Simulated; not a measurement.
**CsI: what changed settings do**

The reference input for the program (plane-wave DFT with PAW):

```yaml
crystal:
  lattice:
    - [0.0, 3.905081252, 3.905081252]
    - [3.905081252, 0.0, 3.905081252]
    - [3.905081252, 3.905081252, 0.0]
  atoms:
    - { symbol: Cs, position: [0.0, 0.0, 0.0] }
    - { symbol: I, position: [0.5, 0.5, 0.5] }
basis:
  ecutwfc: 420
kpoints:
  mp_grid: { grid: [4, 4, 4] }
hamiltonian:
  xc: pbe
scf:
  occupations: { method: gaussian, width: 0.1 }
output:
  forces: true
  stress: true
  eigenvalues: true
```

Command:

```bash
dft run input.yaml --threads 1 --pin off --max-ram 1331MiB --backend cpu --events-out ev --progress --plain --runs-dir out
```

The run converges in 6 SCF iterations on 8 irreducible k-points: pressure 0.15 GPa, gap on the sampled k-points 3.91 eV.

The inputs are trials, many of them unsound on purpose. Their numbers show the effect of the settings and aren't properties of the material. Each trial's input is given as a difference from the reference's; energies are extrapolated to zero smearing where there is one, and pressure is positive in compression. Charged cells sit in a uniform background, and their pressures hang on that convention.

Trial 1:

```diff
 basis:
-  ecutwfc: 420
+  ecutwfc: "47 Ry"
 scf:
+  mixing: { algorithm: broyden, preconditioner: kerker, q_tf: 0.72 }
+  initial_density: { chi_scale: 0, normalization: atom }
+  max_iter: 77
```

The run converges in 7 SCF iterations on 8 irreducible k-points: energy 0.52 meV per atom below the reference, pressure 0.15 GPa, gap on the sampled k-points 3.90 eV.

Trial 2:

```diff
 crystal:
+  symmetry: { detect: true }
 basis:
-  ecutwfc: 420
+  ecutwfc: "25 Ry"
```

The run converges in 6 SCF iterations on 8 irreducible k-points: energy 3.41 meV per atom above the reference, pressure 0.15 GPa, gap on the sampled k-points 3.91 eV. It warns that the cutoff lies under the recommended one, 420 eV for these potentials.

Trial 3:

```diff
+total_charge: -2
 basis:
-  ecutwfc: 420
+  ecutwfc: 270
+  ecutrho_ratio: 12
 kpoints:
-  mp_grid: { grid: [4, 4, 4] }
+  mp_grid: { grid: [2.5, 2, 2] }
 hamiltonian:
-  xc: pbe
+  xc: blyp
 scf:
+  max_iter: 75
```

The program refuses the input:

```text
Error: YAML parse error: error: line 14 column 21: invalid u32
```

Next try, with these keys changed back:

```diff
 kpoints:
-  mp_grid: { grid: [2.5, 2, 2] }
+  mp_grid: { grid: [4, 4, 4] }
```

The run converges in 9 SCF iterations on 8 irreducible k-points: pressure -1.88 GPa (with the neutralising background of the charged cell), no gap. It warns that the cutoff lies under the recommended one, 420 eV for these potentials.

Trial 4:

```diff
 basis:
-  ecutwfc: 420
+  ecutwfc: "40 Ry"
 kpoints:
-  mp_grid: { grid: [4, 4, 4] }
+  mp_grid: { grid: [2, 1, 1] }
 hamiltonian:
-  xc: pbe
+  xc: lda
+accuracy: high
```

The run converges in 9 SCF iterations on 2 irreducible k-points: pressure -0.04 GPa, gap on the sampled k-points 3.40 eV. It warns that the mesh lowers the symmetry.

Trial 5 (strained):

```diff
 crystal:
   lattice:
-    - [0.0, 3.905081252, 3.905081252]
-    - [3.905081252, 0.0, 3.905081252]
-    - [3.905081252, 3.905081252, 0.0]
+    - [0.1144952077, 3.7403792493, 3.8005577188]
+    - [4.0179724901, 0.2392421973, 3.6758107293]
+    - [4.0990437575, 3.6967035272, 0.1581709299]
   atoms:
-    - { symbol: Cs, position: [0.0, 0.0, 0.0] }
+    - { symbol: Cs, position: [0.0, 0.0, 0.0], spin: 5.0 }
 basis:
-  ecutwfc: 420
+  ecutwfc: 220
 kpoints:
-  mp_grid: { grid: [4, 4, 4] }
+  mp_grid: { grid: [1, 1, 1], shift: [0.25, 0.25, 0.25] }
 scf:
-  occupations: { method: gaussian, width: 0.1 }
+  occupations: { method: fermi_dirac, width: "1000 K" }
+  lower_state_search: "off"
 output:
+  populations: true
+magnetization:
+  spin_polarized: true
```

The run converges in 12 SCF iterations on 1 irreducible k-point: energy 2.34 eV per atom above the reference, pressure 3.73 GPa (unreliable at so low a cutoff), gap on the sampled k-points 5.18 eV, cell moment 0.00 μB. It warns that the cutoff lies under the recommended one, 420 eV for these potentials; that the starting moments were lost.

Trial 6:

```diff
 basis:
-  ecutwfc: 420
+  ecutwfc: 390
 kpoints:
-  mp_grid: { grid: [4, 4, 4] }
+  mp_grid: { grid: [2, 2, 2] }
 hamiltonian:
-  xc: pbe
+  xc: r2scan
 scf:
+  eigensolver: { real_solve: false }
+  max_iter: 70
```

The run converges in 6 SCF iterations on 3 irreducible k-points: pressure 0.08 GPa, gap on the sampled k-points 4.44 eV. It warns that the cutoff lies under the recommended one, 500 eV for these potentials.

Trial 7 (strained):

```diff
 crystal:
   lattice:
-    - [0.0, 3.905081252, 3.905081252]
-    - [3.905081252, 0.0, 3.905081252]
-    - [3.905081252, 3.905081252, 0.0]
+    - [0.2859648836, 4.1047502705, 4.0470972942]
+    - [3.9995077287, 0.5432361545, 3.7898260233]
+    - [4.2008116569, 4.0487829278, 0.3419322263]
```

The run converges in 6 SCF iterations on 36 irreducible k-points: energy 32.4 meV per atom above the reference, pressure 0.70 GPa, gap on the sampled k-points 3.71 eV.

Trial 8:

```diff
 basis:
-  ecutwfc: 420
+  ecutwfc: 500
 kpoints:
-  mp_grid: { grid: [4, 4, 4] }
+  mp_grid: { grid: [1, 1, 1] }
 hamiltonian:
-  xc: pbe
+  xc: r2scan
 scf:
-  occupations: { method: gaussian, width: 0.1 }
+  occupations: { method: tetrahedron, width: 0.05 }
+  mixing:
+    algorithm: anderson
+    beta: 0.096
+    ndim: 2
+    preconditioner: none
+    globalisation: backtrack
+  max_iter: 79
```

The run converges in 21 SCF iterations on 1 irreducible k-point: pressure 5.29 GPa, gap on the sampled k-points 4.33 eV. It warns that the smearing width isn't read; that the tetrahedra were set aside for another filling of the bands.

Trial 9:

```diff
+total_charge: 0.5
 hamiltonian:
-  xc: pbe
+  xc: lda
```

The run converges in 8 SCF iterations on 8 irreducible k-points: pressure 0.17 GPa (with the neutralising background of the charged cell), no gap.

Trial 10:

```diff
 kpoints:
-  mp_grid: { grid: [4, 4, 4] }
+  mp_grid: { grid: [4, 4, 4], shift: [0.29, 0.03, 0.59] }
```

The run converges in 6 SCF iterations on 64 irreducible k-points: energy 0.09 meV per atom below the reference, pressure 0.15 GPa, gap on the sampled k-points 4.28 eV. It warns that the mesh lowers the symmetry.

Wall times with 2 atoms in the input, where recorded: LDA single point (2 runs), 2.8 to 3.8 s each; PBE single point (6 runs), 2.2 to 17 s each; BLYP single point, 5.3 s; r2SCAN single point (2 runs), 5.4 to 14 s each. They ran on one thread (processor not recorded). Each time covers all that its run computed. The program was a development build.
